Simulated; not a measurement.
## How Ti2Ga stores the work of compression

Level of theory: DFT PBEsol, scalar-relativistic, plane waves, PAW. Settings: 420 eV cutoff, 12×12×8 k-mesh, Gaussian smearing of 0.10 eV, no spin polarisation.

The relaxed crystal:

```
CELL_PARAMETERS angstrom
4.47482 0.00000 0.00000
-2.23741 3.87530 0.00000
0.00000 0.00000 5.38638
ATOMIC_POSITIONS crystal
Ti 0.33333 0.66667 0.75000
Ti 0.66667 0.33333 0.25000
Ti 0.00000 0.00000 0.00000
Ti 0.00000 0.00000 0.50000
Ga 0.33333 0.66667 0.25000
Ga 0.66667 0.33333 0.75000
```

Cell and atoms were relaxed at each target pressure within the start's symmetry (P6_3/mmc), at zero temperature; other phases can be more stable under pressure. H = E + PV with P the target; E is the free energy at the smearing used, whose derivative the pressure is, per atom and counted from zero pressure.

| P (GPa) | V (Å³/atom) | E − E0 (meV) | H − H0 (meV) |
| --- | --- | --- | --- |
| 0 | 15.568 | 0.0 | 0.0 |
| 3 | 15.231 | 3.1 | 288.3 |
| 8 | 14.738 | 19.8 | 755.7 |
| 15 | 14.160 | 60.8 | 1386.5 |
| 30 | 13.195 | 193.8 | 2664.5 |
| 60 | 11.888 | 551.8 | 5003.7 |

**Question.** Thermodynamics gives dH/dP = V along a relaxed path. Integrate V over P by the trapezoid rule and compare with the computed enthalpies.

**Answer.** With 1 eV/Å³ = 160.22 GPa, each step adds the mean volume times ΔP / 160.22:
| P (GPa) | ∫V dP (meV) | H − H0 (meV) | difference (meV) |
| --- | --- | --- | --- |
| 3 | 288.3 | 288.3 | 0.1 |
| 8 | 756.0 | 755.7 | 0.3 |
| 15 | 1387.3 | 1386.5 | 0.8 |
| 30 | 2667.8 | 2664.5 | 3.3 |
| 60 | 5016.1 | 5003.7 | 12.4 |

V(P) curves upward, so the trapezoid rule runs high; integrating a smooth curve through the same points (P as a polynomial of degree 4 in ln V) puts that excess at about 12.4 meV at 60 GPa, against the 12.4 meV found.

**Question.** At 60 GPa, how much of the enthalpy change is stored energy and how much is the PV term?

**Answer.** E rises by 552 meV/atom and PV is 60 × 11.888 / 160.22 = 4452 meV/atom, so PV makes 89 % of ΔH. So between rival structures at high pressure a small difference in volume can outweigh the difference in energy: 1 % of this volume is worth 44.5 meV/atom at this pressure.

**Question.** What bulk modulus do the lowest pressures give, and how is the compression shared among the axes?

**Answer.** From the pressures that the runs reached, -3.00 GPa (15.948 Å³) and 2.99 GPa (15.231 Å³), B = −ΔP/Δln V = 5.99 / 0.0460 = 130 GPa, a mean over that range. The linear compressibilities −Δln(length)/ΔP are 2.39 along a, 2.39 along b, 2.89 along c (in TPa⁻¹). With fixed angles they add up to 1/B: 7.68 against 7.68. Softest: c, at 38 % of the volume change per axis.

Run times: 7 of the runs behind this (inputs of 6 atoms) took 80 s to 4 min of wall time each (median 87 s), on one thread of Arm Neoverse V1 or Arm Neoverse V2. Among them: PBEsol cell relaxation, 4 min. Launch command: `dft run input.yaml --threads 1 --pin off --max-ram 2560MiB --backend cpu --events-out ev --progress --plain --runs-dir out`. The hosts were shared, so the times are rough. The program was a development build.
